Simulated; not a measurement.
Set up this calculation, as the native input.

| Quantity | Value |
| --- | --- |
| Task | band structure |
| Functional | r2SCAN |
| Potentials or basis | all-electron LAPW, scalar-relativistic |
| Cutoff | 286 eV (chosen from the basis error) |
| Basis error allowed | 0.001 eV/atom |
| k mesh | 12 × 12 × 12 |
| Occupations | fermi-dirac, width 0.05 eV |
| Spin | no spin polarisation |

Crystal: W.

```
CELL_PARAMETERS angstrom
-1.58234 1.58234 1.58234
1.58234 -1.58234 1.58234
1.58234 1.58234 -1.58234
ATOMIC_POSITIONS crystal
W 0.00000 0.00000 0.00000
```

One way to write it, as run:

input.yaml

```yaml
crystal:
  lattice:
    - [-1.582345, 1.582345, 1.582345]
    - [1.582345, -1.582345, 1.582345]
    - [1.582345, 1.582345, -1.582345]
  atoms:
    - { symbol: W, position: [0.0, 0.0, 0.0] }
kpoints:
  mp_grid: { grid: [12, 12, 12] }
  band_path:
    path:
      - [0.0, 0.0, 0.0]
      - [0.5, -0.5, 0.5]
      - [0.0, 0.0, 0.5]
      - [0.0, 0.0, 0.0]
      - [0.25, 0.25, 0.25]
      - [0.5, -0.5, 0.5]
    npoints: 12
scf:
  occupations: { method: fermi_dirac, width: 0.05 }
hamiltonian:
  xc: r2scan
  pseudopotentials: { kind: all_electron, lapw: { basis_error: 0.001 } }
output:
  forces: true
  stress: true
  eigenvalues: true
```

Potentials or basis: all-electron LAPW, scalar-relativistic.

Command:

```bash
$ dft run input.yaml --threads 1 --pin off --max-ram 3072MiB --backend cpu --events-out ev --progress --plain --runs-dir out
```

Results of the run:

```json
{"Pressure": "1.6 GPa", "Band gap along the path": "none (metal or under the smearing width)"}
```

Caveat: spin-orbit coupling is left out, which moves the levels of the heavy elements.

Run time: 17 s on 1 thread of AMD EPYC 7R43 64-Core Processor (Zen 3), on a shared host, peak memory 0.38 GiB.
